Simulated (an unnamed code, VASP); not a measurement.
Given: the input of a run of the unnamed code on HgSe.

input.yaml

```yaml
crystal:
  lattice:
    - [0.0, 3.039, 3.039]
    - [3.039, 0.0, 3.039]
    - [3.039, 3.039, 0.0]
  atoms:
    - { symbol: Hg, position: [0.0, 0.0, 0.0] }
    - { symbol: Se, position: [0.75, 0.75, 0.75] }
hamiltonian:
  xc: pbe
  pseudopotentials: { kind: paw }
  dispersion: d3bj
kpoints:
  mp_grid: { grid: [8, 8, 8] }
scf:
  occupations: { method: fermi_dirac, width: 0.05 }
output:
  forces: true
  stress: true
relax:
  f_tol: 0.01
  max_steps: 40
  cell: { stress_tol: 0.05 }
```

Potentials or basis: unnamed-code PAW.

The run is started by

```sh
$ dft run input.yaml --threads 2 --pin off --max-ram 5632MiB --backend cpu --events-out ev --progress --plain --runs-dir out
```

**Question.** Set up the same calculation for VASP 6.6.1. Potentials there: VASP PAW PBE potentials, release 64 (Hg, Se).

**Answer.** As run (the cutoff follows the program's own potentials):

The input INCAR:

```
PREC = Accurate
ENCUT = 600
EDIFF = 1E-7
ISMEAR = -1
SIGMA = 0.05
LREAL = F
LASPH = T
NELM = 100
ALGO = Normal
ISIF = 3
LWAVE = F
LCHARG = F
GGA = PE
IVDW = 12
IBRION = 2
NSW = 40
EDIFFG = -0.02
```

KPOINTS

```
Automatic mesh
0
Gamma
  8 8 8
```

The input POSCAR:

```
HgSe
1.0
    0.0000000000      3.0390000000      3.0390000000
    3.0390000000      0.0000000000      3.0390000000
    3.0390000000      3.0390000000      0.0000000000
Hg Se
1 1
Direct
    0.0000000000      0.0000000000      0.0000000000
    0.7500000000      0.7500000000      0.7500000000
```

Potentials or basis: VASP PAW PBE potentials, release 64 (Hg, Se).

The run is started by

```bash
$ cat potpaw_PBE.64/Hg/POTCAR potpaw_PBE.64/Se/POTCAR > POTCAR
$ mpirun -np 1 vasp_std > vasp.out
```

Both were run:

|  | VASP | unnamed code | unnamed code less VASP |
| --- | --- | --- | --- |
| relaxed volume (Å³/atom) | 29.55 | 29.40 | -0.149 |
| relaxed cell length with the largest relative difference (Å) | 4.372 | 4.365 | -0.0074 |
| energy change over the relaxation (meV/atom) | -13 | -10 | +2.6 |

The two sets of potentials don't hold the same shells in valence.

Caveats: pairwise dispersion overbinds metals, which lowers pressure and volume (VASP); the plane-wave basis is chosen anew once the cell has moved, so the energies of steps on either side of that aren't comparable (unnamed code). The runs have no spin-orbit coupling, so splittings on Hg are missing. Zero-point motion and thermal expansion aren't in these numbers.

How long it took:

- unnamed code: 18 s of wall time on 2 threads of an Intel Xeon at 2.5 GHz (Skylake/Cascade Lake), started by `dft run input.yaml --threads 2 --pin off --max-ram 5632MiB --backend cpu --events-out ev --progress --plain --runs-dir out`.

Each time is that of a single run on a host shared with other jobs, which can slow it. The unnamed code's time covers its whole relaxation, of 5 steps. The unnamed code was a development build.
